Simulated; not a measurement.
**ZrGa3: further runs on the relaxed cell**

One table from this session's results is given with a row withheld; the runs are named, their logs left out.

Computed with an electronic-structure code (DFT PBEsol, scalar-relativistic, plane waves, PAW, unless a step's input says otherwise).

1 further run of the same task is left out (set aside as unsound or not needed).

### The starting structure

The structure is tetragonal, space group I4/mmm (No. 139). The conventional cell has a = 3.862 Å, b = 3.862 Å, c = 9.038 Å, α = 90.00°, β = 90.00°, γ = 90.00°. Zr (site symmetry 4/mmm) has 12 Ga at 2.73 to 2.97 Å in its first shell of neighbours. Ga (site symmetry 4/mmm) is surrounded by 4 Zr at 2.73 Å and 8 Ga at 2.97 Å. Ga (site symmetry -4m2) has 8 Ga at 2.73 to 2.97 Å and 4 Zr at 2.97 Å in its first shell of neighbours.

Structure file:

```cif
data_structure
_symmetry_space_group_name_H-M 'I4/mmm'
_symmetry_Int_Tables_number 139
_cell_length_a 3.8618
_cell_length_b 3.8618
_cell_length_c 9.0377
_cell_angle_alpha 90.000
_cell_angle_beta 90.000
_cell_angle_gamma 90.000
_cell_volume 134.78
loop_
_atom_site_label
_atom_site_type_symbol
_atom_site_symmetry_multiplicity
_atom_site_Wyckoff_symbol
_atom_site_fract_x
_atom_site_fract_y
_atom_site_fract_z
_atom_site_occupancy
Zr1 Zr 2 a 0.00000 0.00000 0.00000 1
Ga1 Ga 2 b 0.50000 0.50000 0.00000 1
Ga2 Ga 4 d 0.00000 0.50000 0.25000 1
```

This cell was relaxed beforehand with the same method: volume 16.85 Å³/atom, gap on the mesh none (metal).

Set-up of the first run:

Contents of input.yaml:

```yaml
crystal:
  lattice:
    - [-1.9308950166, 1.9308950166, 4.5188731279]
    - [1.9308950166, -1.9308950166, 4.5188731279]
    - [1.9308950166, 1.9308950166, -4.5188731279]
  atoms:
    - { symbol: Zr, position: [0.0, 0.0, 0.0] }
    - { symbol: Ga, position: [0.5, 0.5, 0.0] }
    - { symbol: Ga, position: [0.75, 0.25, 0.5] }
    - { symbol: Ga, position: [0.25, 0.75, 0.5] }
basis:
  ecutwfc: 420
kpoints:
  mp_grid: { grid: [14, 14, 14] }
  band_path:
    path:
      - [[0.0, 0.0, 0.0], [0.0, 0.0, 0.5], [0.25, 0.25, 0.25], [0.0, 0.5, 0.0], [0.0, 0.0, 0.0], [0.5, 0.5, -0.5], [0.2956454, 0.7043546, -0.2956454]]
      - [[-0.2956454, 0.2956454, 0.2956454], [0.0, 0.0, 0.0]]
      - [[0.0, 0.0, 0.5], [-0.0912908, 0.0912908, 0.5]]
      - [[0.5, 0.5, -0.0912908], [0.5, 0.5, -0.5]]
    npoints: 14
hamiltonian:
  xc: pbesol
scf:
  occupations: { method: gaussian, width: 0.1 }
  n_extra_bands: 10
output:
  forces: true
  stress: true
  eigenvalues: true
  populations: true
  dos: { projected: true, de: 0.02, nscf_kmesh: { grid: [21, 21, 21] } }
  bader: true
  write_density: true
  write_potential: true
  elf: true
  volumetric_format: npy
```

On the command line:

```sh
$ dft run input.yaml --threads 1 --pin off --max-ram 2560MiB --backend cpu --events-out ev --progress --plain --runs-dir out
```

Steps of the session up to this table: Electronic structure at the relaxed geometry; The cell scaled to 0.97 of its volume; Volume × 1.03; Volume × 0.94; Volume × 1.06.

One of the session's tables, all rows but one given; the rest of the session is left out.

It belongs to the step «Equation of state». 

```
volume (Å³/atom)  energy above the lowest point (meV/atom)  pressure (GPa)
          15.837                                      23.4            7.85
          16.343                                         ?               ?
          16.848                                       0.0            0.00
          17.353                                       4.9           -3.04
          17.859                                      18.7           -5.61
```

Estimate the missing values for volume (Å³/atom) = 16.343.

Worked estimate for «energy above the lowest point (meV/atom)». A straight line through the neighbours (15.837, 23.4) and (16.848, 0.0) gives 23.4 + (0.0 − 23.4) × (16.343 − 15.837) / (16.848 − 15.837) = 11.7; a parabola fitted to 3 rows on both sides gives 6.2.

As computed: energy above the lowest point (meV/atom): 5.5; pressure (GPa): 3.60. In «energy above the lowest point (meV/atom)» the line misses by +6.2 and the parabola by +0.7.

Wall time of the runs with 4 atoms in the input, where recorded: PBEsol fixed-volume relaxation (4 runs), 1.9 to 2.2 min each on one thread of Arm Neoverse V1; PBEsol single point, 2.3 min on one thread of Arm Neoverse V1; PBEsol cell relaxation, 3.2 min on one thread of Arm Neoverse V2. This isn't a like-for-like benchmark. The hosts were shared, and the program was a development build.
